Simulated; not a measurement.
Calculated with an electronic-structure code: NaHF₂, single run

Run with:

```bash
dft run input.yaml --threads 1 --pin off --max-ram 2560MiB --backend cpu --events-out ev --progress --plain --runs-dir out
```

input.yaml:

```yaml
crystal:
  lattice:
    - [1.722813, 2.983997, 0.0]
    - [-1.722813, 2.983997, 0.0]
    - [0.0, -1.989328, 4.545895]
  atoms:
    - { symbol: H, position: [0.5, 0.5, 0.5] }
    - { symbol: F, position: [0.4176, 0.4176, 0.2528] }
    - { symbol: F, position: [0.5824, 0.5824, 0.7472] }
    - { symbol: Na, position: [0.0, 0.0, 0.0] }
  symmetry: { tolerance: 0.0003 }
kpoints:
  mp_grid: { grid: [6, 6, 6], shift: [0, 0, 0] }
magnetization:
  spin_polarized: false
scf:
  occupations: { method: fermi_dirac }
  algorithm: direct_min
hamiltonian:
  pseudopotentials: { kind: paw }
  xc: pbe
basis:
  ecutwfc: 420
output:
  forces: true
  stress: true
  eigenvalues: true
```

Origin of the cell: a database entry, scaled a little.

The smearing width isn't typed, so it takes its default of 0.1 eV.

Output (shortened):

```
SCF iter   1: F=—  HF=-3122.441564 eV  Δρ=1.56e-3  dr2=3.34e-4
SCF iter   2: F=—  HF=-3122.442946 eV  Δρ=3.19e-4  dr2=2.56e-5
SCF iter   3: F=—  HF=-3122.442941 eV  Δρ=1.44e-4  dr2=4.72e-6
SCF iter   4: F=-3122.442939 eV  HF=-3122.442939 eV  Δρ=1.23e-5  dr2=3.33e-8
SCF 1 converged in 4 iterations: F = -3122.442939 eV  dr2 = 3.33e-8
SCF converged after 4 iterations
Stability not checked: this state was not tested for a lower state beside it, because a direct minimisation reached the state, and no test of it is asked (direct_minimisation; see scf.lower_state_search)
Free energy (F): -3122.442939 eV
Harris-Foulkes:  -3122.442939 eV  (|F-HF|=4.25e-8)
Internal energy: -3122.442939 eV  (E = F + TS)
E sigma→0 (E₀):  -3122.442939 eV
Fermi energy:    2.169411 eV
--- Per-component energies (eV) ---
  E_band       = -336.280587
  E_kinetic    = 549.614868
  E_local      = -2655.788497  (includes V_loc(G=0)·N_el)
  E_nonlocal   = 263.877733
  E_hartree    = 973.251900
  E_xc         = -208.573943
  E_vxc        = -267.556236  (∫ρ·V_xc dr)
  E_paw        = -665.137796  (= ΣΔE_a)
  E_vpaw       = -172.937023  (= ΣTr[D̂ρ^β])
  E_aug_tail   = 0.003436  (compensation charges beyond the density's cutoff)
  E_ewald      = -1379.690640
  E_smearing   = -0.000000  (= −TS)
  Σ components = -3122.442939   (vs F -3122.442939, Δ=0.00e0)
--- Forces (eV/Å), atoms counted from 1 ---
  atom   1  H      0.000000     0.000000     0.000000
  atom   2  F     -0.000000    -0.000000    -0.507208
  atom   3  F     -0.000000     0.000000     0.507208
  atom   4  Na     0.000000     0.000000     0.000000
  max |Σ_I F_I| component: 1.11e-16 eV/Å
--- Stress (GPa, compression-positive) ---
        1.971125      -0.000000       0.000000
        0.000000       1.971125       0.000002
        0.000000       0.000002       6.414105
  P = ⅓ Tr σ = 3.4521 GPa (34.521 kbar)
```

Time: 3 s on 1 thread of Intel(R) Xeon(R) Platinum 8259CL CPU @ 2.50GHz (Skylake/Cascade Lake), with other jobs on the host, peak memory 0.38 GiB, from the program's own first density.
